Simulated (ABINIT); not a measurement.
Runs of ABINIT 10.8.3 (patched build) on TaP. The structure is tetragonal, space group I4_1md (No. 109). Conventional cell: a = 3.325 Å, b = 3.325 Å, c = 11.401 Å, α = 90.00°, β = 90.00°, γ = 90.00°. Ta (site symmetry 2mm) is surrounded by 6 P at 2.53 to 2.54 Å. P (site symmetry 2mm) has 6 Ta at 2.53 to 2.54 Å as nearest neighbours. The cell is a database's computed one.

```csv
level,potentials or basis,k mesh,cutoff (eV),fine-grid cutoff,mesh quality,gap on the mesh (eV),pressure (GPa),largest force (eV/Å)
PBEsol,JTH PAW PBE v2.0,4 × 4 × 4,544,1088.46 eV,coarse,none,-3.5,0.03
PBEsol,JTH PAW PBE v2.0,9 × 9 × 9,544,1088.46 eV,not flagged,none,-4.0,0.01
r2SCAN,JTH PAW PBE v2.0,4 × 4 × 4,653,1251.72 eV,coarse,none,(a),0.02
PBE,JTH PAW PBE v2.0,7 × 7 × 7,544,1088.46 eV,coarse,none,1.6,0.02
LDA,JTH PAW LDA v2.0,7 × 7 × 7,544,1088.46 eV,coarse,none,(b),0.01
LDA,JTH PAW LDA v2.0,4 × 4 × 4,544,1088.46 eV,coarse,none,-7.6,0.03
PBE,JTH PAW PBE v2.0,9 × 9 × 9,544,1088.46 eV,not flagged,none,1.6,-
PBE,JTH PAW PBE v2.0,4 × 4 × 4,544,1088.46 eV,coarse,none,2.1,0.03
LDA,JTH PAW LDA v2.0,9 × 9 × 9,544,1088.46 eV,not flagged,none,-8.2,-
PBEsol,JTH PAW PBE v2.0,7 × 7 × 7,544,1088.46 eV,coarse,none,-4.0,0.02
```

Alike in all rows: task single point; no spin polarisation; cell as given; smearing fermi-dirac 0.05 eV.

**Question.** Fill in the values left out.

**Answer.** (a) 0.6; (b) -8.1.

Caveats: some runs use coarse meshes; the PAW data sets were made with another functional, which shifts forces and pressure a little (some runs).

A k mesh can miss the band edges, and the runs leave out spin-orbit coupling on Ta.

A gap of «none» marks a metal or a gap under the smearing width.

Wall time of the runs with 4 atoms in the input: PBE single point (3 runs), 27 s to 2.6 min each; LDA single point (3 runs), 26 s to 2.5 min each; PBEsol single point (3 runs), 33 s to 2.9 min each; r2SCAN single point, 2.5 min. They ran on one thread of Intel Xeon Platinum 8581C (Emerald Rapids). Launch command: `abinit run.abi > log 2>&1`. The times give a sense of scale, and aren't a controlled comparison. The hosts were shared with other jobs, which can slow a run.
